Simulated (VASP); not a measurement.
Crystal: Sb2Pd.

```
Sb Pd
1.0
     6.45840    0.00000    0.00000
     0.00000    6.45840    0.00000
     0.00000    0.00000    6.45840
Sb Pd
8 4
Direct
  0.37100 0.37100 0.37100
  0.12900 0.62900 0.87100
  0.87100 0.12900 0.62900
  0.62900 0.87100 0.12900
  0.62900 0.62900 0.62900
  0.87100 0.37100 0.12900
  0.12900 0.87100 0.37100
  0.37100 0.12900 0.87100
  0.00000 0.00000 0.00000
  0.50000 0.00000 0.50000
  0.50000 0.50000 0.00000
  0.00000 0.50000 0.50000
```

```yaml
Program: VASP 6.6.1
Task: relaxation of cell and atoms
Functional: LDA
Potentials_or_basis: VASP PAW LDA potentials, release 64 (Sb, Pd)
Cutoff: 600 eV
k_mesh: 6 × 6 × 6
Occupations: methfessel-paxton, width 0.1 eV
Spin: no spin polarisation
```

At the start: pressure -2.1 GPa; volume 22.45 Å³/atom.

Where does the relaxation end?

Over 6 steps the energy falls by 4.2 meV/atom and the volume is 22.03 Å³/atom (-1.9 %); space group Pa-3 (No. 205, to 0.05 Å).

Step by step:
| step | energy change (eV) | largest force (eV/Å) | pressure (GPa) | volume (Å³) |
| --- | --- | --- | --- | --- |
| 1 | 0.0000 | 0.2180 | -2.08 | 269.39 |
| 2 | 0.0036 | 0.0678 | 2.75 | 258.17 |
| 3 | -0.0418 | 0.1488 | 0.16 | 263.79 |
| 4 | -0.0483 | 0.0739 | 0.09 | 264.06 |
| 5 | -0.0503 | 0.0102 | 0.03 | 264.28 |
| 6 | -0.0504 | 0.0009 | 0.03 | 264.32 |

Final structure:
```
Sb Pd
1.0
     6.41767    0.00000    0.00000
     0.00000    6.41767    0.00000
     0.00000    0.00000    6.41767
Sb Pd
8 4
Direct
  0.37267 0.37267 0.37267
  0.12733 0.62733 0.87267
  0.87267 0.12733 0.62733
  0.62733 0.87267 0.12733
  0.62733 0.62733 0.62733
  0.87267 0.37267 0.12733
  0.12733 0.87267 0.37267
  0.37267 0.12733 0.87267
  0.00000 0.00000 0.00000
  0.50000 0.00000 0.50000
  0.50000 0.50000 0.00000
  0.00000 0.50000 0.50000
```

Timing: the LDA cell relaxation behind this (12 atoms in its input) took 4 min on 4 MPI ranks of AMD EPYC 9R45 (Zen 5). Launch command: `mpirun -np 4 vasp_std > vasp.out`. The host was shared with other jobs.
